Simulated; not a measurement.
## ZnCu2SiSe4 (Pmn2_1): the band gap by level of theory

All numbers come from a plane-wave code. Calculated for a static, non-magnetic cell.

A 16-atom cell of ZnCu2SiSe4 (Pmn2_1) from a materials database, relaxed with r2SCAN. It is orthorhombic, Pmn2_1 (No. 31); a = 7.741 Å, b = 6.771 Å, c = 6.450 Å in the conventional setting, 21.13 Å³ an atom. Zn is surrounded by 4 Se at 2.43–2.49 Å; Si is surrounded by 4 Se at 2.29–2.31 Å; Cu is surrounded by 4 Se at 2.39–2.43 Å; Se is surrounded by 1 Si at 2.29 Å and 2 Cu at 2.40 Å and 1 Zn at 2.47 Å; Se is surrounded by 1 Si at 2.31 Å and 2 Cu at 2.40 Å and 1 Zn at 2.43 Å; Se is surrounded by 1 Si at 2.31 Å and 2 Cu at 2.39–2.43 Å and 1 Zn at 2.49 Å.

```
CELL_PARAMETERS angstrom
7.74058 0.00000 0.00000
0.00000 6.77068 0.00000
0.00000 0.00000 6.45047
ATOMIC_POSITIONS crystal
Zn 0.50000 0.34848 0.65485
Zn 0.00000 0.65152 0.15485
Si 0.50000 0.66891 0.15496
Si 0.00000 0.33109 0.65496
Cu 0.25224 0.17348 0.16506
Cu 0.74776 0.17348 0.16506
Cu 0.24776 0.82652 0.66506
Cu 0.75224 0.82652 0.66506
Se 0.50000 0.34942 0.03773
Se 0.00000 0.65058 0.53773
Se 0.50000 0.68142 0.51229
Se 0.00000 0.31858 0.01229
Se 0.23992 0.16303 0.53557
Se 0.76008 0.16303 0.53557
Se 0.26008 0.83697 0.03557
Se 0.73992 0.83697 0.03557
```

Gaps on the r2SCAN cell, each the least over its mesh and the special points:
```json
{"level": "PBE", "k mesh": "4×4×4", "gap (eV)": "0.52", "kind": "direct", "edges": "Γ", "least direct gap (eV)": "0.52"}
{"level": "PBE+SOC", "k mesh": "4×4×4", "gap (eV)": "0.50", "kind": "direct", "edges": "Γ", "least direct gap (eV)": "0.50"}
{"level": "r2SCAN", "k mesh": "4×4×4", "gap (eV)": "0.92", "kind": "direct", "edges": "Γ", "least direct gap (eV)": "0.92"}
```
PBE, PBE+SOC: smearing of 0.02 eV; the others have fixed occupations.
Wave cutoffs: 420 eV, 500 eV (r2SCAN). Set aside, since their points miss a band edge that the other levels read or their mesh is too coarse: HSE06, PBE0.

The r2SCAN gap is direct at Γ: 0.92 eV. Spin-orbit coupling changes the PBE gap by -0.02 eV, to 0.50 eV.

Spin-orbit coupling moves the least or the direct gap by up to 0.02 eV, so it can be left out where a tenth of an eV counts. All these functionals give a gap of the same kind, direct.

r2SCAN (ground state on 4×4×4): The electronic dielectric tensor ε∞ is 7.7, 8.1 and 8.3 along x, y and z. Born charges, averaged over directions: Zn +2.13, Si +2.57, Cu +0.78, Se -1.60 to -1.54 e. The program notes that the ground state's band table doesn't vouch for all the bands that the response reads. The program warns that the response isn't settled on this k mesh.

Only the levels marked +SOC include spin-orbit coupling.

Time and hardware: 6 timed runs behind this (inputs of 16 atoms) needed 25 s to 6.5 min of wall time each (median 60 s), on one NVIDIA H100 GPU, with 2 threads of AMD EPYC 7R13 (Zen 3). Of these: r2SCAN single point, 25 s; PBE band structure, 39 s; r2SCAN relaxation, 80 s; PBE relaxation, 2.1 min. The times give a sense of scale, and aren't a controlled comparison. The hosts were shared with other jobs. The program was a development build.
